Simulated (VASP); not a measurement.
# NbGa3 (I4/mmm) in VASP: reference runs

How does NbGa3 come out in PBE? The cell is run as given.

All numbers are computed with VASP 6.6.1; they aren't measurements. Logs are shortened: lines on timing, memory, paths and dates and some standing lists are left out, and cuts for length are marked.

### Step 1. The crystal as given

Symmetry: I4/mmm, No. 139, tetragonal system. The conventional cell has a = 3.793 Å, b = 3.793 Å, c = 8.705 Å, α = 90.00°, β = 90.00°, γ = 90.00°. Around Nb (site symmetry 4/mmm) lie 12 Ga at 2.68 to 2.89 Å. Around Ga (site symmetry -4m2) lie 8 Ga at 2.68 to 2.89 Å and 4 Nb at 2.89 Å. Ga (site symmetry 4/mmm) has 4 Nb at 2.68 Å and 8 Ga at 2.89 Å as nearest neighbours.

### Step 2. Single point, PBE

INCAR

```
ALGO = Normal
EDIFF = 1E-7
ENCUT = 520
GGA = PE
ISIF = 2
ISMEAR = -1
LASPH = True
LCHARG = False
LREAL = False
LWAVE = False
NBANDS = 34
NELM = 100
PREC = Accurate
SIGMA = 0.05
```

KPOINTS

```
k-points
0
Gamma
  10 10 10
```

POSCAR

```
NbGa3
1.0
   -1.8965000000      1.8965000000      4.3524500000
    1.8965000000     -1.8965000000      4.3524500000
    1.8965000000      1.8965000000     -4.3524500000
Nb Ga
1 3
Direct
    0.0000000000      0.0000000000      0.0000000000
    0.2500000000      0.7500000000      0.5000000000
    0.7500000000      0.2500000000      0.5000000000
    0.5000000000      0.5000000000      0.0000000000
```

Potentials or basis: VASP PAW PBE potentials, release 64 (Nb_sv, Ga_d).

Launch:

```
cat potpaw_PBE.64/Nb_sv/POTCAR potpaw_PBE.64/Ga_d/POTCAR > POTCAR
mpirun -np 1 vasp_std > vasp.out
```

OUTCAR:

```text
EDIFF = 1E-7
   ENCUT = 520
   GGA = PE
   ISIF = 2
   ISMEAR = -1
   LASPH = True
   LREAL = False
   NELM = 100
   PREC = Accurate

 ion  position               nearest neighbor table
   1  0.000  0.000  0.000-   4 2.68   4 2.68   4 2.68   4 2.68   3 2.89   2 2.89   3 2.89   2 2.89
                             3 2.89   3 2.89   2 2.89   2 2.89
   2  0.250  0.750  0.500-   3 2.68   3 2.68   3 2.68   3 2.68   4 2.89   1 2.89   4 2.89   4 2.89
                             1 2.89   1 2.89   4 2.89   1 2.89
   3  0.750  0.250  0.500-   2 2.68   2 2.68   2 2.68   2 2.68   4 2.89   1 2.89   4 2.89   1 2.89
                             4 2.89   4 2.89   1 2.89   1 2.89
   4  0.500  0.500  0.000-   1 2.68   1 2.68   1 2.68   1 2.68   3 2.89   2 2.89   3 2.89   3 2.89
                             2 2.89   2 2.89   3 2.89   2 2.89

  LATTYP: Found a body centered tetragonal cell.
 ALAT       =     3.7930000000
 C/A-ratio  =     2.2949907725

  Lattice vectors:

 A1 = (  -1.8965000000,   1.8965000000,   4.3524500000)
 A2 = (   1.8965000000,  -1.8965000000,   4.3524500000)
 A3 = (   1.8965000000,   1.8965000000,  -4.3524500000)

Analysis of symmetry for initial positions (statically):
=====================================================================
 Subroutine PRICEL returns:
 Original cell was already a primitive cell.

 Routine SETGRP: Setting up the symmetry group for a
 body centered tetragonal supercell.

 Subroutine GETGRP returns: Found 16 space group operations
 (whereof 16 operations were pure point group operations)
 out of a pool of 16 trial point group operations.

The static configuration has the point symmetry D_4h.

Analysis of symmetry for dynamics (positions and initial velocities):
=====================================================================
 Subroutine PRICEL returns:
 Original cell was already a primitive cell.

 Routine SETGRP: Setting up the symmetry group for a
 body centered tetragonal supercell.

 Subroutine GETGRP returns: Found 16 space group operations
 (whereof 16 operations were pure point group operations)
 out of a pool of 16 trial point group operations.

The dynamic configuration has the point symmetry D_4h.

 Subroutine INISYM returns: Found 16 space group operations
 (whereof 16 operations are pure point group operations),
 and found     1 'primitive' translations

----------------------------------------------------------------------------------------

                                     Primitive cell

  volume of cell :      62.6180

  direct lattice vectors                    reciprocal lattice vectors
    -1.896500000  1.896500000  4.352450000     0.000000000  0.263643554  0.114877827
     1.896500000 -1.896500000  4.352450000     0.263643554  0.000000000  0.114877827
     1.896500000  1.896500000 -4.352450000     0.263643554  0.263643554  0.000000000

  length of vectors
     5.112459829  5.112459829  5.112459829     0.287584490  0.287584490  0.372848290

  position of ions in fractional coordinates (direct lattice)
     0.000000000  0.000000000  0.000000000
     0.250000000  0.750000000  0.500000000
     0.750000000  0.250000000  0.500000000
     0.500000000  0.500000000  0.000000000

  ion indices of the primitive-cell ions
   primitive index   ion index
                 1           1
                 2           2
                 3           3
                 4           4

----------------------------------------------------------------------------------------

 KPOINTS: k-points

Automatic generation of k-mesh.
 Grid dimensions read from file:
 generate k-points for:   10   10   10

 Generating k-lattice:

  Cartesian coordinates                     Fractional coordinates (reciprocal lattice)
     0.000000000  0.026364355  0.011487783     0.100000000  0.000000000 -0.000000000
     0.026364355  0.000000000  0.011487783     0.000000000  0.100000000 -0.000000000
     0.026364355  0.026364355  0.000000000     0.000000000  0.000000000  0.100000000

  Length of vectors
     0.028758449  0.028758449  0.037284829

  Shift w.r.t. Gamma in fractional coordinates (k-lattice)
     0.000000000  0.000000000  0.000000000

 Subroutine IBZKPT returns following result:
 ===========================================

 Found    102 irreducible k-points:

 Following reciprocal coordinates:
            Coordinates               Weight
  0.000000  0.000000  0.000000      1.000000
  0.100000  0.000000 -0.000000      8.000000
  0.200000  0.000000 -0.000000      8.000000
  0.300000 -0.000000  0.000000      8.000000
  0.400000 -0.000000  0.000000      8.000000
  0.500000  0.000000 -0.000000      4.000000
[... 16 lines left out ...]
  0.300000  0.300000  0.000000      8.000000
  0.400000  0.300000  0.000000     16.000000
 [... further k-points ...]
   k-points           NKPTS =    102   k-points in BZ     NKDIM =    102   number of bands    NBANDS=     34
   number of dos      NEDOS =    301   number of ions     NIONS =      4
   total plane-waves  NPLWV =  64000
   dimension x,y,z NGX =    40 NGY =   40 NGZ =   40
   dimension x,y,z NGXF=    80 NGYF=   80 NGZF=   80
   ions per type =               1   3
   NGX,Y,Z   is equivalent  to a cutoff of  13.01, 13.01, 13.01 a.u.
   NGXF,Y,Z  is equivalent  to a cutoff of  26.01, 26.01, 26.01 a.u.
 SYSTEM =  unknown system
   PREC   = accura    normal or accurate (medium, high low for compatibility)
   ISTART =      0    job   : 0-new  1-cont  2-samecut
   ICHARG =      2    charge: 1-file 2-atom 10-const
   ISPIN  =      1    spin polarized calculation?
   LNONCOLLINEAR =      F non collinear calculations
   LSORBIT =      F    spin-orbit coupling
   LASPH  =      T    aspherical Exc in radial PAW
   ENCUT  =  520.0 eV  38.22 Ry    6.18 a.u.   9.51  9.51  9.51*2*pi/ulx,y,z
   NELM   =    100;   NELMIN=  2; NELMDL= -5     # of ELM steps
   EDIFF  = 0.1E-06   stopping-criterion for ELM
   LREAL  =      F    real-space projection
   EDIFFG = 0.1E-05   stopping-criterion for IOM
   NSW    =      0    number of steps for IOM
   IBRION =     -1    ionic relax: 0-MD 1-quasi-New 2-CG
   NFREE  =      0    steps in history (QN), initial steepest desc. (CG)
   ISIF   =      2    stress and relaxation
   ISYM   =      2    0-nonsym 1-usesym 2-fastsym
   POTIM  = 0.5000    time-step for ionic-motion
   TEBEG  =    0.0;   TEEND  =   0.0 temperature during run
   PSTRESS=    0.0 pullay stress
   NELECT =      52.0000    total number of electrons
   NUPDOWN=      -1.0000    fix difference up-down
   EMIN   =  10.00;   EMAX   =-10.00  energy-range for DOS
   EFERMI =   0.00;   METHOD = LEGACY
   ISMEAR =    -1;   SIGMA  =   0.05  broadening in eV -4-tet -1-fermi 0-gaus
   EFERMI_NEDOS =   21; number of points for ismear=-14 and -15
   IALGO  =     38    algorithm
   IMIX   =      4    mixing-type and parameters
     AMIX     =   0.40;   BMIX     =  1.00
     AMIX_MAG =   1.60;   BMIX_MAG =  1.00
  volume/ion in A,a.u.               =      15.65       105.64
  Fermi-wavevector in a.u.,A,eV,Ry     =   1.538779  2.907870 32.216411  2.367839
  Thomas-Fermi vector in A             =   2.645099
   LORBIT       =      0    0 simple, 1 ext, 2 COOP (PROOUT), +10 PAW based schemes
   GGA     = PE    functional components
   LHFCALC =     F    Hartree Fock is set to
   AEXX    =    0.0000 exact exchange contribution
   IVDW    =     0    specifies the selected vdW correction
   LEPSILON=     F    determine dielectric tensor
   LRPA    =     F    only Hartree local field effects (RPA)
 non-spin polarized calculation
  energy-cutoff  :      520.00
  volume of cell :       62.62
 maximum number of plane-waves:      1702
 NGX is ok and might be reduce to    40
   NGX = 19   NGY = 19   NGZ = 19

 number of electron      51.9999986 magnetization

 Free energy of the ion-electron system (eV)
  ---------------------------------------------------
  ext. energy  EPLUGINS =         0.00000000
  ---------------------------------------------------
  free energy    TOTEN  =       -20.11796696 eV

  energy without entropy =      -20.11211541  energy(sigma->0) =      -20.11504118

 E-fermi :   9.2089     XC(G=0): -12.3312

 val. band max:        9.1944398920   @ k =  -0.4000   0.5000   0.4000
 cond. band min:       9.2287432486   @ k =  -0.1000  -0.1000   0.1000
 fundamental gap:      0.0343033566
 Fermi energy:         9.2089419701

 k-point     1 :       0.0000    0.0000    0.0000
  band No.  band energies     occupation
      1     -45.8553      2.00000
      2     -22.0229      2.00000
      3     -22.0229      2.00000
      4     -21.8624      2.00000
      5      -6.3021      2.00000
      6      -6.1875      2.00000
[... 26 lines left out ...]
     33      13.1739      0.00000
     34      15.4017      0.00000

 k-point     2 :       0.1000    0.0000   -0.0000
  band No.  band energies     occupation
      1     -45.8550      2.00000
      2     -22.0306      2.00000
      3     -22.0227      2.00000
      4     -21.8621      2.00000
      5      -6.2866      2.00000
      6      -6.1834      2.00000
[... 26 lines left out ...]
     33      14.2784      0.00000
     34      15.9771      0.00000

 k-point     3 :       0.2000    0.0000   -0.0000
  band No.  band energies     occupation
      1     -45.8541      2.00000
      2     -22.0505      2.00000
      3     -22.0221      2.00000
      4     -21.8613      2.00000
      5      -6.2415      2.00000
      6      -6.1728      2.00000
[... 26 lines left out ...]
     33      14.9610      0.00000
     34      16.4052      0.00000
[... 704 lines left out ...]
 k-point    23 :       0.3000    0.3000    0.0000
  band No.  band energies     occupation
      1     -45.8509      2.00000
      2     -22.0707      2.00000
      3     -22.0659      2.00000
      4     -21.8570      2.00000
      5      -6.1769      2.00000
      6      -6.1660      2.00000
[... 26 lines left out ...]
     33      15.9052      0.00000
     34      16.3173      0.00000

 k-point    24 :       0.4000    0.3000    0.0000
  band No.  band energies     occupation
      1     -45.8501      2.00000
      2     -22.0862      2.00000
      3     -22.0657      2.00000
      4     -21.8550      2.00000
      5      -6.1617      2.00000
      6      -6.1417      2.00000
[... 26 lines left out ...]
     33      15.6877      0.00000
     34      17.1381      0.00000

 [... further k-points ...]

------------------------ aborting loop because EDIFF is reached ----------------------------------------

  FORCE on cell =-STRESS in cart. coord.  units (eV):
  Direction    XX          YY          ZZ          XY          YZ          ZX
  --------------------------------------------------------------------------------------
  -------------------------------------------------------------------------------------
  Total        1.4294411      1.4294411      1.4983461      0.0000000      0.0000000     -0.0000000
  in kB       36.5744146     36.5744146     38.3374511      0.0000000      0.0000000     -0.0000000
  external PRESSURE =      37.1620934 kB  Pullay stress =       0.0000000 kB

 VOLUME and BASIS-vectors are now :
 -----------------------------------------------------------------------------
  energy-cutoff  :      520.00
  volume of cell :       62.62
      direct lattice vectors                 reciprocal lattice vectors
    -1.896500000  1.896500000  4.352450000     0.000000000  0.263643554  0.114877827
     1.896500000 -1.896500000  4.352450000     0.263643554  0.000000000  0.114877827
     1.896500000  1.896500000 -4.352450000     0.263643554  0.263643554  0.000000000

 POSITION                                       TOTAL-FORCE (eV/Angst)
 -----------------------------------------------------------------------------------
      0.00000      0.00000      0.00000        -0.000000     -0.000000      0.000000
      1.89650     -0.00000      2.17623        -0.000000      0.000000      0.000000
     -0.00000      1.89650      2.17623         0.000000     -0.000000     -0.000000
      0.00000      0.00000      4.35245        -0.000000     -0.000000      0.000000
 -----------------------------------------------------------------------------------
    total drift:                               -0.000000     -0.000000      0.000000

  FREE ENERGIE OF THE ION-ELECTRON SYSTEM (eV)
  ---------------------------------------------------
  free  energy   TOTEN  =       -20.1179669608 eV

  energy  without entropy=      -20.1121154069  energy(sigma->0) =      -20.11504118
```

Wall time 3.6 min (1 thread of AMD EPYC 9R45 (Zen 5), shared host); peak memory 0.32 GiB.

What came out:

- Free energy: -20.1180 eV
- Pressure: 3.7 GPa
- Band gap on the k mesh: none (metal or under the smearing width)

Stress tensor (GPa, compression positive):
```
3.66 0.00 0.00
0.00 3.66 0.00
0.00 0.00 3.83
```

Levels at points of the mesh, in eV from the Fermi level:
```csv
k point,band 24,band 25,band 26,band 27,band 28,band 29
"(0.00, 0.00, 0.00)",-2.33,-2.33,-0.23,0.38,1.72,1.72
"(0.50, 0.00, 0.00)",-2.49,-1.46,-0.44,1.22,2.33,2.50
"(0.50, 0.50, 0.00)",-3.31,-3.18,-2.31,1.43,1.81,2.13
"(0.50, 0.50, 0.50)",-1.59,-1.07,0.07,0.07,0.41,3.08
```
